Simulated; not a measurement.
The system is Nb2O5.

```
CELL_PARAMETERS angstrom
3.09110 -2.62631 0.00000
3.09110 2.62631 0.00000
-2.80016 0.00000 5.13074
ATOMIC_POSITIONS crystal
Nb 0.15030 0.22909 0.29506
Nb 0.77091 0.84970 0.70494
O 0.36268 0.79107 0.35373
O 0.76211 0.88408 0.03605
O 0.11592 0.23789 0.96395
O 0.20893 0.63732 0.64627
O 0.71714 0.28286 0.50000
```

The cell comes from a database or a generator and needn't be the stable form of this composition.

| Quantity | Value |
| --- | --- |
| Program | unnamed code |
| Task | relaxation of cell and atoms |
| Functional | PBEsol |
| Potentials or basis | built-in PAW |
| Cutoff | 420 eV (not typed: the program's choice for these potentials) |
| k mesh | 5 × 5 × 4 |
| Occupations | fermi-dirac, width 0.05 eV |
| Spin | no spin polarisation |

At the start: volume 11.90 Å³/atom.

Task: Where does the relaxation end?

Result: It ends after 14 steps and the volume is 11.01 Å³/atom (-7.5 %); space group C2 (No. 5, to 0.05 Å).

The path:
| step | energy change (eV) | largest force (eV/Å) | volume (Å³) |
| --- | --- | --- | --- |
| 1 | 0.0000 | 0.8970 | 83.30 |
| 2 | -0.1793 | 0.2796 | 77.67 |
| 3 | -0.1854 | 0.2132 | 78.57 |
| 4 | -0.1893 | 0.0722 | 78.46 |
| 5 | -0.1947 | 0.0638 | 77.84 |
| 6 | -0.1959 | 0.0204 | 77.73 |
| 7 | -0.1965 | 0.0153 | 77.64 |
| 8 | -0.1964 | 0.0037 | 77.66 |
| 9 | -0.1778 | 0.0045 | 77.66 |
| 10 | -0.1813 | 0.0098 | 77.12 |
| 11 | -0.1812 | 0.0046 | 77.15 |
| 12 | -0.1790 | 0.0046 | 77.15 |
| 13 | -0.1793 | 0.0056 | 77.09 |
| 14 | -0.1790 | 0.0056 | 77.09 |

Final structure:
```cif
data_structure
_symmetry_space_group_name_H-M 'P 1'
_symmetry_Int_Tables_number 1
_cell_length_a 3.9186
_cell_length_b 3.9186
_cell_length_c 5.7426
_cell_angle_alpha 110.724
_cell_angle_beta 110.724
_cell_angle_gamma 80.991
_cell_volume 77.09
loop_
_atom_site_label
_atom_site_type_symbol
_atom_site_fract_x
_atom_site_fract_y
_atom_site_fract_z
_atom_site_occupancy
Nb1 Nb 0.14861 0.23379 0.29256 1
Nb2 Nb 0.76621 0.85139 0.70744 1
O1 O 0.36244 0.78178 0.34907 1
O2 O 0.75743 0.88789 0.04042 1
O3 O 0.11211 0.24257 0.95958 1
O4 O 0.21822 0.63756 0.65093 1
O5 O 0.72298 0.27702 0.50000 1
```

Caveat: the plane-wave basis is chosen anew once the cell has moved, so the energies of steps on either side of that aren't comparable; the pressure holds a Pulay correction of +0.8 GPa for the finite cutoff; the PAW data sets come from PBE, with cores solved anew for the run's functional, which leaves a small shift of forces and pressure.

Timing: the PBEsol cell relaxation behind this (7 atoms in its input) took 32 s of wall time on 4 threads of Arm Neoverse V2, with a peak memory of 0.41 GiB. Launch command: `dft run input.yaml --threads 4 --pin off --max-ram 11264MiB --backend cpu --events-out ev --progress --plain --runs-dir out`. The host was shared, and the program was a development build.
